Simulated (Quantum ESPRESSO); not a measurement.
## YHg under changes of volume

One of the cells (24.918 Å³/atom); the others are scaled copies at fixed shape and fractional positions:

```xyz
2
Lattice="3.6800 0.0000 0.0000 0.0000 3.6800 0.0000 0.0000 0.0000 3.6800" Properties=species:S:1:pos:R:3 pbc="T T T"
Hg    0.0000    0.0000    0.0000
Y     1.8400    1.8400    1.8400
```

| Quantity | Value |
| --- | --- |
| Program | Quantum ESPRESSO 7.5 |
| Functional | PBE |
| Potentials or basis | SSSP 1.3 efficiency PBE |
| Cutoff | 816 eV |
| Density cutoff | 5987 eV |
| k mesh | 7 × 7 × 7 |
| Occupations | fermi-dirac, width 0.05 eV |
| Spin | no spin polarisation |

```csv
volume (Å³/atom),energy over the lowest point (meV/atom),pressure (GPa)
23.423,54.60,8.0
23.921,32.82,6.0
24.420,17.05,4.1
24.918,?,?
25.416,1.17,1.0
25.915,0.00,-0.3
26.413,2.73,-1.5
```

Task: What does the run at 24.918 Å³/atom give?

Result: Energy over the lowest point 6.69 meV/atom; pressure 2.5 GPa.

Worked out: A Birch-Murnaghan fit of order 3 (a polynomial in V^(-2/3)) to the other rows has its minimum at 25.81 Å³/atom with B0 = V·E''(V) = 66 GPa and B' = 4.6. It gives 6.69 meV/atom at 24.918 Å³/atom, against the run's 6.69, and -dE/dV = 2.5 GPa, against 2.5.

Energies are extrapolated to zero smearing.

Run times: 7 timed runs behind this (PBE single point; inputs of 2 atoms) needed 20 to 21 s of wall time each (median 21 s), on one thread of Arm Neoverse V2. Launch command: `OMP_NUM_THREADS=1 pw.x -in pw.in > pw.out`. The hosts were shared with other jobs, which can slow a run.
